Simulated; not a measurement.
Run, SnP

The input, for the program (plane waves, PAW):

```yaml
crystal:
  lattice:
    - [0.0, 3.863961, 0.0]
    - [3.863961, 0.0, 0.0]
    - [1.931981, 1.931981, -3.007152]
  atoms:
    - { symbol: Sn, position: [0.0, 0.0, 0.0] }
    - { symbol: P, position: [0.428, 0.428, 0.144] }
  symmetry: { tolerance: 0.0003 }
kpoints:
  mp_grid: { grid: [8, 8, 8], shift: [0, 0, 0] }
  band_path:
    path:
      - [0.0, 0.0, 0.0]
      - [0.5, 0.5, 0.5]
      - [0.5, 0.5, 0.75]
      - [0.5, 0.0, 0.5]
      - [0.0, 0.0, 0.0]
      - [0.0, 0.0, 0.5]
      - [0.29362137, 0.0, 0.64681069]
      - [0.70637863, 0.0, 0.35318931]
      - [0.0, 0.0, 0.0]
      - [0.5, 0.5, 0.5]
      - [0.70637863, 0.29362137, 0.5]
    npoints: 6
magnetization:
  spin_polarized: false
scf:
  occupations: { method: fermi_dirac, width: 0.0122 }
  lower_state_search: "off"
  max_iter: 200
hamiltonian:
  pseudopotentials: { kind: paw }
  xc: pbe
basis:
  ecutwfc: 420
  fft_grid_basis: typed
output:
  forces: true
  stress: true
  eigenvalues: true
  bader: true
  populations: true
  elf: true
  write_potential: true
  volumetric_format: npy
  dos:
    e_range: [-12, 8]
    de: 0.05
    projected: { site_lists: { P: [P], Sn: [Sn] } }
checkpoint:
  read: saved_state
```

The run starts from an earlier solution of this cell. 

Output (shortened):

```
Pseudopotentials: kind: paw
Pseudopotential: Sn, paw, valence charge 14, recommended cutoff 420 eV (normal), Sn.paw
Pseudopotential: P, paw, valence charge 5, recommended cutoff 420 eV (normal), P.paw
Functional definition: PBE
  exchange = pbe_x(kappa = kappa, mu = beta*pi^2/3)
  correlation = pbe_c(beta = beta)
Crystal: 2 atoms, lattice volume = 44.897 Å³
Basis set: ecut = 420 eV, 903 PW (Γ), exchange–correlation on 54×54×60 points (8 copies of the dense FFT grid, shifted against one another)
Bands: 14, of which v1, the nominal top of the filled ones, is band 10 counted from 1 (9 counted from 0)
Symmetry: 8 space group operations
Space group: I4mm (ITA 107), of the structure as read, at distance tolerance 1.1e-3 Å
k-points: 59 of 512 (time reversal used)
Initial density: read from a saved state, or passed on in memory by an earlier SCF of this step, an earlier step, the calling program or the single point that the run made first
Functional: x = pbe(κ = 0.804, μ = 0.2195), c = pbe(β = 0.0667)
SCF iter   1: F=—  Δρ=1.51e-3  dr2=1.26e-3
SCF iter   2: F=—  Δρ=8.49e-4  dr2=3.91e-4
SCF iter   3: F=—  Δρ=1.06e-4  dr2=6.57e-6
SCF iter   4: F=—  Δρ=3.35e-5  dr2=6.47e-7
SCF iter   5: F=-6779.9100 eV  Δρ=1.10e-5  dr2=6.50e-8
Free energy (F): -6779.9100 eV
Harris-Foulkes:  -6779.9100 eV  (|F-HF|=1.97e-8)
Internal energy: -6779.9097 eV  (E = F + TS)
E sigma→0 (E₀):  -6779.9099 eV
Entropy (-TS):   -0.0003 eV (-0.156 meV/atom)
Fermi energy:    9.8105 eV
--- Stress (GPa, compression-positive) ---
        0.0835       0.0000       0.0000
        0.0000       0.0835       0.0000
        0.0000       0.0000       4.4716
  P = ⅓ Tr σ = 1.5462 GPa (15.462 kbar)
--- Löwdin populations: 2 sites ---
  site symbol       q [e]
     0     Sn     13.6332
     1      P      5.2923
  spilling = 0.0039 (of n_electrons = 19.0000)
```

Total energies depend on the potentials used, so only differences within one code and one set of settings carry meaning.

Origin: a database entry at a rescaled volume.

Cost: the run behind this (2 atoms in its input) took 19 s (wall time) on one thread (processor not recorded). The program was a development build.
